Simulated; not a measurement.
**Migration of H in AlP**

These are results of DFT PBEsol, scalar-relativistic, plane waves, PAW, not measurements. Settings: 420 eV cutoff, 2×2×2 k-mesh, Gaussian smearing of 0.02 eV, no spin polarisation.

Host crystal, relaxed:

```cif
data_structure
_symmetry_space_group_name_H-M 'P 1'
_symmetry_Int_Tables_number 1
_cell_length_a 3.8617
_cell_length_b 3.8617
_cell_length_c 6.3396
_cell_angle_alpha 90.000
_cell_angle_beta 90.000
_cell_angle_gamma 120.000
_cell_volume 81.87
loop_
_atom_site_label
_atom_site_type_symbol
_atom_site_fract_x
_atom_site_fract_y
_atom_site_fract_z
_atom_site_occupancy
Al1 Al 0.33333 0.66667 0.00009 1
Al2 Al 0.66667 0.33333 0.50009 1
P1 P 0.33333 0.66667 0.37491 1
P2 P 0.66667 0.33333 0.87491 1
```

In a supercell of 32 host sites with charge -1, interstitial H hops to an equivalent place, moving 3.18 Å between the relaxed ends. Climbing-image nudged elastic band at fixed cell with images 0 (start) to 4 (end), the path measured over all atoms, converged to 0.05 eV/Å; the order of the saddle wasn't checked, and the small cell leaves errors of about a tenth of an eV. Zero-point motion and tunnelling, which matter for H, are left out.

Supercell rows in host cell vectors: 2 2 0; 0 -2 0; 0 0 -2. H was set at (0.000, 0.000, 0.429) of the host cell.

At the relaxed start H has 2 Al at 1.89 Å.

Problem. What barrier does the band give, and what surrounds the atom at the top?

Solution. 1.21 eV at image 2, where H has 1 Al at 1.86 Å, 1 P at 2.31 Å, 1 P at 2.34 Å, 1 P at 2.35 Å, 1 Al at 2.45 Å, 1 Al at 2.49 Å, 1 Al at 3.12 Å, 1 Al at 3.14 Å.

Cost: 1 run of about 14 core-minutes, on Intel Xeon Platinum 8488C (Sapphire Rapids) (shared hosts).